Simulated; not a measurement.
Crystal: LaSi3Ir.

```
Ir La Si
1.0
    -2.13900    2.13900    4.91500
     2.13900   -2.13900    4.91500
     2.13900    2.13900   -4.91500
Ir La Si
1 1 3
Direct
  0.65530 0.65530 0.00000
  0.00000 0.00000 0.00000
  0.41120 0.41120 0.00000
  0.26150 0.76150 0.50000
  0.76150 0.26150 0.50000
```

```yaml
Program: an electronic-structure code
Task: relaxation of cell and atoms
Functional: LDA
Potentials_or_basis: built-in PAW
Cutoff: "420 eV (not typed: the program's choice for these potentials)"
k_mesh: 7 × 7 × 7
Occupations: fermi-dirac, width 0.05 eV
Spin: no spin polarisation
```

At the start: volume 17.99 Å³/atom.

Q: Where does the relaxation end?

A: It ends after 6 steps and the volume is 17.46 Å³/atom (-2.9 %); space group I4mm (No. 107, to 0.05 Å).

The path:
```csv
step,energy change (eV),largest force (eV/Å),volume (Å³)
1,0.0000,0.2789,89.95
2,-0.0319,0.2482,86.32
3,-0.0398,0.0795,87.26
4,-0.0404,0.0108,87.30
5,-0.0404,0.0011,87.30
6,-0.0399,0.0010,87.30
```

Final structure:
```
Ir La Si
1.0
    -2.11547    2.11547    4.87682
     2.11547   -2.11547    4.87682
     2.11547    2.11547   -4.87682
Ir La Si
1 1 3
Cartesian
  0.0000 0.0000 6.3746
  0.0000 0.0000 -0.0152
  0.0000 0.0000 4.0216
  2.1155 0.0000 2.5612
  0.0000 2.1155 2.5612
```

Caveat: the plane-wave basis is chosen anew once the cell has moved, so the energies of steps on either side of that aren't comparable; the PAW data sets come from PBE, with cores solved anew for the run's functional, which leaves a small shift of forces and pressure.

The LDA cell relaxation behind this (5 atoms in its input) needed 38 s (wall time) on 2 threads of Arm Neoverse V2, with a peak memory of 0.4 GiB. Launch command: `dft run input.yaml --threads 2 --pin off --max-ram 5632MiB --backend cpu --events-out ev --progress --plain --runs-dir out`. The host was shared, so the time is rough. The program was a development build.
